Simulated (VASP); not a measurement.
# Mo₁₂HI: molecular dynamics with a thermostat, by thermostat

Mo₁₂HI, slab, 14 atoms in the cell. PBE, molecular dynamics; PAW potentials Mo, I, H (PBE set).

| Thermostat | Mean temperature (K) | Rise of the mean potential energy above the start (meV/atom) | Electronic steps per ionic step after the first |
|---|---|---|---|
| friction on the slab alone, molecule free | 288 | 15.5 | 4.9 |
| friction on all atoms | 277 | 19.6 | 5.4 |
| friction on the molecule alone | 185 | 13.8 | 5.8 |
| Nose-Hoover on all atoms | 303 | 19.2 | 5.8 |
| none (NVE) | 198 | 9.4 | 5.8 |

Limits: 122 fs of 14 atoms are too short for converged averages; the cell is only 5.1 Å across, so each atom moves in step with near copies of itself.

## Input of the first row

INCAR:
```
SYSTEM = Mo12HI
ALGO     = Fast           ! electronic algorithm
EDIFF    = 1E-5           ! SCF threshold, eV
ENCUT    = 250            ! plane-wave cutoff, eV
GGA      = PE             ! functional
IBRION   = 0              ! ionic algorithm
ISIF     = 0              ! what is computed and relaxed
ISMEAR   = -1             ! smearing method
ISYM     = 0            
KPAR     = 2            
LANGEVIN_GAMMA= 20 0 0       
LASPH    = .TRUE.         ! aspherical terms in the spheres
LCHARG   = .FALSE.        ! write CHGCAR
LREAL    = Auto         
LWAVE    = .FALSE.        ! write WAVECAR
MDALGO   = 3            
NCORE    = 2            
NELM     = 60             ! most SCF steps
NELMIN   = 4            
NSW      = 243            ! ionic steps
POTIM    = 0.5            ! step
PREC     = Normal         ! precision mode
RANDOM_SEED= 615161 0 0   
SIGMA    = 0.05           ! smearing width, eV
TEBEG    = 300          
TEEND    = 300           
```

KPOINTS:
```
k-points
0
Monkhorst-Pack
  2 2 1
```

POSCAR:
```
Mo12HI
1.0
    5.4421036374      0.0000000000      0.0000000000
   -1.8140345458      5.1308645145      0.0000000000
    0.0000000000      0.0000000000     24.1690590130
Mo I H
12 1 1
Selective dynamics
Direct
    0.2500000000      0.2500000000      0.3310017157  F F F
    0.2500000000      0.7500000000      0.3310017157  F F F
    0.7500000000      0.2500000000      0.3310017157  F F F
    0.7500000000      0.7500000000      0.3310017157  F F F
    0.5000000000      0.5000000000      0.4229262505  T T T
    0.5000000000      0.0000000000      0.4229262505  T T T
    0.0000000000      0.5000000000      0.4229262505  T T T
    0.0000000000      0.0000000000      0.4229262505  T T T
    0.7500000000      0.7500000000      0.5148507853  T T T
    0.7500000000      0.2500000000      0.5148507853  T T T
    0.2500000000      0.7500000000      0.5148507853  T T T
    0.2500000000      0.2500000000      0.5148507853  T T T
    0.9166666667      0.5833333333      0.6613190445  T T T
    0.9166666667      0.5833333333      0.7327161146  T T T
```

Commands:
```
cat potpaw_PBE.64/Mo/POTCAR potpaw_PBE.64/I/POTCAR potpaw_PBE.64/H/POTCAR > POTCAR
mpirun -np 4 vasp_std > vasp.out
```

Changes of the last row against the first:
```
- MDALGO = 3
- LANGEVIN_GAMMA = 20 0 0
+ MDALGO = 1
+ ANDERSEN_PROB = 0.0
```

VASP 6.6.1 took 445 s on 4 cores (AMD EPYC 9R45 (Zen 5)), a shared host.
